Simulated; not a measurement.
Calculated gradients around a point defect for In2O3 with an O vacancy

Defect: an O vacancy, cell charge +2, 39 atoms; a supercell of In2O3 (corundum type, R-3c) built from a COD entry, with the ions relaxed around the defect (PBE).

Space group C2 (No. 5); a = 11.5636, b = 10.9740, c = 7.9710 Å, β = 94.13°.

```csv
site,Wyckoff,site symmetry,x,y,z
In1,4c,1,0.3581,0.9978,0.3904
In2,4c,1,0.8607,0.0030,0.4010
In3,4c,1,0.6134,0.2588,0.8827
In4,4c,1,0.6091,0.7486,0.8920
In9,4c,1,0.6568,0.9945,0.1141
In10,4c,1,0.1373,0.9980,0.1136
In11,4c,1,0.3929,0.7524,0.6080
In12,4c,1,0.3912,0.2477,0.6067
O17,2a,2,0.5000,0.6041,0.0000
O18,4c,1,0.2484,0.8524,0.5009
O20,4c,1,0.6760,0.0728,0.3526
O21,4c,1,0.1768,0.0759,0.3501
O22,4c,1,0.4243,0.8267,0.8545
O23,4c,1,0.4266,0.3133,0.8588
O28,2b,2,0.5000,0.8983,0.5000
O29,2b,2,0.5000,0.3939,0.5000
O30,4c,1,0.7431,0.1473,0.9983
O32,4c,1,0.3239,0.9271,0.1425
O33,4c,1,0.8336,0.9357,0.1501
O34,4c,1,0.5702,0.1712,0.6545
O35,4c,1,0.5736,0.6780,0.6481
```

One atom of each set is listed; the run and its k-mesh use a cell of 39 atoms with edges of 7.97, 7.97, 7.97 Å.

The vacancy sits at fractional position (0.5000, 0.1010, 0.0000).

Method: Kohn–Sham DFT, PBE, plane waves and PAW, scalar-relativistic, 420 eV cutoff, Γ-centred 3×3×3 k-points, Fermi–Dirac smearing 0.01 eV, cell charge +2.

V_zz is the principal component of the electric field gradient with the largest magnitude, η = (V_xx − V_yy)/V_zz and C_Q = eQV_zz/h.

Moments used: Q(115In) = 772.0 mb; Q(17O) = -25.58 mb.

The last gradient column comes from a run on the pure host: its own cell of 10 atoms at the same lattice, PBE, 6×6×6 k-points, ions relaxed with PBE. Small differences can come from the two k-meshes. Its pressure is 8 GPa.

(1) What gradients do the nuclei at and around the defect feel?

## Answers

(1) The run is not spin-polarised.

```tsv
site	atoms alike	distance (Å)	to the next image (Å)	V_zz (10²¹ V/m²)	η	C_Q (MHz)	V_zz (η) in the pure host
In9	2	2.29	5.98	17.42	0.26	325	4.81 (0.00)
In3	2	2.40	5.86	12.21	0.12	228	4.81 (0.00)
O23	2	2.70	6.03	-4.86	0.36	3.01	-4.41 (0.56)
O30	2	2.86	5.80	-5.94	0.62	3.68	-4.41 (0.56)
O34	2	3.03	5.28	-4.83	0.72	2.99	-4.41 (0.56)
O32	2	3.07	5.25	-3.08	0.55	1.91	-4.41 (0.56)
In2	2	5.18	5.75	3.86	0.96	72.0	4.81 (0.00)
O35	2	5.52	5.56	-4.54	0.74	2.81	-4.41 (0.56)
```

The nearest sites are listed, then the nearest (where missing) and the farthest of each element: 8 of 21 sites, with |V_zz| up to 8.49 on the others.

Against the pure host, among the host's own atoms, the gradient tensor moves most on In9 at 2.29 Å, by 18.42 along its most changed direction (V_zz from 4.81 to 17.42, now along another axis); on O35, the farthest listed (5.52 Å), it moves by 0.70. On In9 the largest value lies along another axis than in the host, so the two V_zz can't be compared directly.

The defect repeats with the cell of 39 atoms, so it feels its images. In2 and O35 lie about as near to a second image as to the first, so V_zz and η there (zeros too) aren't those beside a lone defect. A uniform background compensates the cell's charge. Without spin–orbit coupling (the program notes it for In) the gradients can shift by some per cent, and by up to a factor of two as the program warns. The cell keeps the host's lattice, and with the defect in it the PBE pressure is 10 GPa (in a charged cell this depends on the convention for the mean potential). Where η is near 1 the sign of V_zz means little.

The relaxation (5 steps) took 7.5 min of wall time (7.5 min of CPU time) and 1.6 GiB at its peak, on 1 thread of Intel Xeon Platinum 8488C (Sapphire Rapids) (x86_64; 2 cores open to the job, memory cap 3.0 GiB, no GPU), a shared host with a load of 0.3 a core.
